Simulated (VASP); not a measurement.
Set up this calculation in VASP 6.6.1, as the native input.

```
Task                   : single point
Functional             : PBEsol
Potentials or basis    : VASP PAW PBE potentials, release 64 (Co, O)
Cutoff                 : 520 eV
k mesh                 : 8 × 8 × 8
Occupations            : gaussian, width 0.05 eV
Spin                   : collinear spin, zero start
Starting moments       : [0.0, 0.0] μB
Further INCAR settings : ALGO = Fast; EDIFF = 1e-07
```

The structure of CoO lies in POSCAR:

```
CoO
1.0
    0.0000000000      2.1315016600      2.1315016600
    2.1315016600      0.0000000000      2.1315016600
    2.1315016600      2.1315016600      0.0000000000
Co O
1 1
Direct
    0.0000000000      0.0000000000      0.0000000000
    0.5000000000      0.5000000000      0.5000000000
```

One way to write it, as run:

INCAR

```
SYSTEM = CoO
ALGO = Fast
EDIFF = 1E-7
ENCUT = 520
GGA = PS
ISIF = 2
ISMEAR = 0
ISPIN = 2
LASPH = .TRUE.
LCHARG = .TRUE.
LELF = .TRUE.
LMAXMIX = 4
LORBIT = 11
LREAL = .FALSE.
LVHAR = .TRUE.
LWAVE = .FALSE.
MAGMOM = 0 0
NELM = 100
PREC = Accurate
SIGMA = 0.05
```

KPOINTS

```
k-points
0
G
  8 8 8
  0 0 0
```

Potentials or basis: VASP PAW PBE potentials, release 64 (Co, O).

Command:

```sh
$ cat potpaw_PBE.64/Co/POTCAR potpaw_PBE.64/O/POTCAR > POTCAR
$ mpirun -np 1 vasp_std > vasp.out
```

Results of the run:

```json
{"Pressure": "-29.1 GPa", "Band gap on the k mesh": "none (metal or under the smearing width)", "Net moment": "0.00 μB per cell", "Valence electrons inside the program's atomic spheres": "Co 7.91; O 4.88"}
```

Caveat: the pressure on the cell as given is tens of GPa; the PAW data sets were made with another functional, which shifts forces and pressure a little; semilocal functionals often make such compounds metallic where correlation or magnetic order opens a gap, which also shifts bond lengths.

Wall time 7.9 s on 1 thread of Intel(R) Xeon(R) 6975P-C (Granite Rapids), on a shared host, peak memory 0.15 GiB.
